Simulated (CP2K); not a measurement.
CoO in CP2K: the effect of dispersion

Crystal: CoO.

```
Co O
1.0
     3.01440    0.00000    0.00000
     1.50720    2.61054    0.00000
     1.50720    0.87018    2.46124
Co O
1 1
Direct
  0.00000 0.00000 0.00000
  0.50000 0.50000 0.50000
```

Alike in all runs:

| Property | Result |
| --- | --- |
| Program | CP2K 2026.2 |
| Task | single point |
| Functional | PBE |
| Potentials or basis | POTENTIAL_UZH Co GTH-PBE-q17, O GTH-PBE-q6; TZVP-MOLOPT-PBE-GTH basis |
| Density cutoff | 11565 eV |
| k mesh | 11 × 11 × 11 |
| Occupations | fermi-dirac, width 0.05 eV |
| Spin | collinear spin, ferromagnetic start |
| Starting moments | [2.0, 0.0] μB |

```tsv
dispersion	pressure (GPa)
none	-0.3
D2	-1.0
D3	-3.9
D3(BJ)	-4.6
D4	-3.5
rVV10	?
D3(BJ)+ATM	-4.0
```

Question: What does the run with dispersion rVV10 give?

Answer: Pressure -2.7 GPa.

Caveats: the basis of atomic orbitals isn't converged, which shifts pressures, moduli and gaps; a cell with one magnetic atom can't hold antiferromagnetic order, which such compounds often take.

Run times: 7 timed runs behind this (inputs of 2 atoms) needed 2.2 to 4.5 min of wall time each (median 3.7 min), on one thread of Arm Neoverse V2. For example: PBE single point, 3.7 min; PBE+D4 single point, 3.8 min. This isn't a like-for-like benchmark. The hosts were shared with other jobs.
